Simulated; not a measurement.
C (R-3m) from a database of computed structures was put through the program (plane waves). Cell and atoms come from a relaxation with r2SCAN+rVV10.

The cell given to it:
```xyz
4
Lattice="1.2275 0.7087 6.9142 -1.2275 0.7087 6.9142 0.0000 -1.4174 6.9142" Properties=species:S:1:pos:R:3 pbc="T T T"
C     0.0000    0.0000   19.0647
C     0.0000    0.0000    5.2364
C     0.0000    0.0000   15.5061
C     0.0000    0.0000    1.6778
```

Output, abridged:
```
scf.n_extra_bands = 5 over 8 filled bands (N_el = 16.0): the run solves 13 bands
Pseudopotential: C, paw, valence charge 4, recommended cutoff 420 eV (normal)
Functional definition: HSE06
Crystal: 4 atoms, lattice volume = 36.089 Å³
Basis set: ecut = 420 eV, 695 PW (Γ), FFT grids on a1−a3, a2−a3, a3
Symmetry: 12 space group operations
Space group: R-3m (ITA 166)
k-points: 65 of 512
Exchange kernel: α = 0.2500, screened, ω = 0.2079 Å⁻¹, Wigner–Seitz truncation, v(0) = 1045.0935 eV·Å³, q-mesh 8×8×8
preconditioner: auto → none  [σ=0.020 eV  ℏωp=24.7 eV]
hybrid outer 1: dexx = +3.627e-3 eV, tail = 1.70e-5 eV
hybrid outer 2: dexx = +2.481e-7 eV, tail = 7.69e-9 eV, Δε = 2.06e-3 eV, ΔF = 2.93e-4 eV/Å
hybrid SCF converged: 2 outer / 11 inner (+3 warm-up)
Free energy (F): -1003.744520 eV
Fermi energy:    6.754844 eV
--- Forces (eV/Å), atoms counted from 1 ---
  atom   1  C       0.00000      0.00000      0.00662
  atom   2  C       0.00000      0.00000    -0.00334
  atom   3  C       0.00000      0.00000      0.00334
  atom   4  C       0.00000      0.00000    -0.00662
--- Stress (GPa, compression-positive) ---
       -3.136010       0.000000       0.000000
        0.000000      -3.136010       0.000000
        0.000000       0.000000       2.924813
  P = ⅓ Tr σ = -1.1157 GPa (-11.157 kbar)
--- Band table (eV; the first three rows and the last of 65) ---
  k-point 0: bands = […, -3.0980, -1.2441, 2.7211, 2.7211, 2.7218, 2.7218, 11.0489, 16.0668, 16.0668, 16.0738, …]
  k-point 1: bands = […, -2.5821, -0.7680, 1.2049, 1.2286, 1.9530, 1.9645, 11.5430, 16.0975, 16.1272, 17.6234, …]
  k-point 2: bands = […, -2.1193, -2.0594, -1.0553, 0.5159, 0.5302, 0.6316, 13.0179, 14.8890, 15.3808, 15.7191, …]
  k-point 64: bands = […, -2.3892, -2.1120, 2.7121, 2.7121, 2.7316, 2.7316, 13.3412, 13.9183, 16.0392, 16.0392, …]
```

bands.tsv, columns around the gap (it counts bands from 0):
```tsv
# k_distance	band_3	band_4	band_5	band_6	band_7	band_8	band_9	band_10	band_11
# fermi_ev = 6.754868
# [0, 0, 0] at k_distance = 0.000000
# [0.5, 0.5, 0.5] at k_distance = 0.454370
# [0.8263292056, 0.1736707944, 0.5] at k_distance = 2.124740
# [0.5, -0.1736707944, 0.1736707944] at k_distance = 2.433953
# [0.5, 0, 0] at k_distance = 3.322915
# [0.3368353972, -0.3368353972, 0] at k_distance = 4.198330
# [0.6631646028, 0, 0.3368353972] at k_distance = 4.502830
# [0.5, 0, 0.5] at k_distance = 5.338015
# [0.5, -0.156303715, 0.156303715] at k_distance = 6.231773
# [0, 0.3333333333, -0.3333333333] at k_distance = 9.145158
# levels_relative_to = fermi_ev
0.000	-7.999	-4.034	-4.034	-4.033	-4.033	4.294	9.312	9.312	9.319
0.454	-8.867	-4.043	-4.043	-4.023	-4.023	6.586	7.163	9.284	9.284
2.125	-14.367	-12.240	-12.189	-0.406	-0.364	-0.063	0.717	10.272	11.888
2.434	-14.367	-12.240	-12.189	-0.406	-0.364	-0.063	0.717	10.272	11.888
3.323	-15.178	-7.750	-7.737	-3.429	-2.479	1.537	2.672	8.221	8.295
4.198	-14.454	-12.256	-12.208	-0.446	-0.279	0.011	0.599	10.273	11.897
4.503	-14.454	-12.256	-12.208	-0.446	-0.279	0.011	0.599	10.273	11.897
5.338	-15.223	-7.766	-7.721	-3.052	-2.896	1.901	2.231	8.085	8.438
6.232	-14.383	-12.192	-12.168	-0.855	-0.082	0.381	0.438	10.335	11.884
9.145	-14.518	-12.259	-12.218	-0.535	-0.175	0.088	0.510	10.279	11.909
```
In order the rows are Γ, T, H₂, H₀, L, S₀, S₂, F, H₀–L (0.10), Γ–S₀ (0.99).

Q: What input produced it? Give the YAML.

A:
```yaml
crystal:
  # lattice and atoms as above
kpoints:
  mp_grid: { grid: [8, 8, 8] }
  band_path:
    path:
      - [0.0, 0.0, 0.0]
      - [0.5, 0.5, 0.5]
      - [0.8263292056, 0.1736707944, 0.5]
      - [0.5, -0.1736707944, 0.1736707944]
      - [0.5, 0.0, 0.0]
      - [0.3368353972, -0.3368353972, 0.0]
      - [0.6631646028, 0.0, 0.3368353972]
      - [0.5, 0.0, 0.5]
      - [0.5, -0.156303715, 0.156303715]
      - [0.0, 0.3333333333, -0.3333333333]
    npoints: 1
hamiltonian:
  xc: hse06
scf:
  occupations: { method: fermi_dirac, width: 0.02 }
  n_extra_bands: 5
output:
  forces: true
  stress: true
  eigenvalues: true
```
A single point prints forces and stress when the output block asks for them. The exchange loop shows exact exchange. This is the file that was run; thresholds and some counts can't be read off the log exactly.

The HSE06 gap is indirect, 0.02 eV (H₀–L (0.10 of the way from H₀) to H₂), below the direct gap of 0.26 eV at Γ–S₀ (0.99 of the way from Γ). (This is within a few times the smearing of 0.02 eV, so the filling near the edges can be smeared.)

It took 32 s on 1 × NVIDIA H100 80GB HBM3 with 2 threads of AMD EPYC 7R13 Processor (Zen 3), with other jobs on the host, load about 3.0 per core; peak host memory 2.5 GiB.

(Simulation; spin polarisation is off.)

The program warns that its thresholds are loose for a hybrid's stress.

Gaps or overlaps of about a tenth of an eV are at the limit of these meshes: between the points read a gap can be smaller or closed.
